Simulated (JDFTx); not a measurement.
Here is a JDFTx 1.7.0 (patched build) calculation.

File HgS.in:

```
include HgS.lattice
coords-type Lattice
include HgS.ionpos

ion-species pseudo/Hg.upf
ion-species pseudo/S.upf
elec-cutoff 30 240
elec-ex-corr lda-PW
kpoint-folding 8 8 8
elec-smearing Gauss 0.0018374661
elec-n-bands 19
electronic-SCF nIterations 100 energyDiffThreshold 1e-09
electronic-minimize nIterations 30 energyDiffThreshold 1e-7
converge-empty-states yes
forces-output-coords Cartesian

dump-name run.$VAR
dump End Ecomponents EigStats BandEigs Kpoints Forces Stress
```

Contents of HgS.lattice:

```
lattice \
    0.0000000000     5.5290551817     5.5290551817 \
    5.5290551817     0.0000000000     5.5290551817 \
    5.5290551817     5.5290551817     0.0000000000
```

File HgS.ionpos:

```
ion Hg     0.0000000000     0.0000000000     0.0000000000 1
ion S      0.7500000000     0.7500000000     0.7500000000 1
```

Potentials or basis: PseudoDojo-SR-LDA-0.4.1-standard with smoothed tails.

Command:

```sh
$ jdftx -c 1 -i HgS.in -o HgS.out
```

Question: Predict the band gap on the k mesh.

Answer: None (metal or under the smearing width).

Question: Predict the pressure.

Answer: -1.5 GPa.

The run has no spin-orbit coupling, so splittings on Hg are missing.

Timing: the LDA single point behind this (2 atoms in its input) took 65 s (wall time) on one thread of Arm Neoverse V2. The host was shared with other jobs.
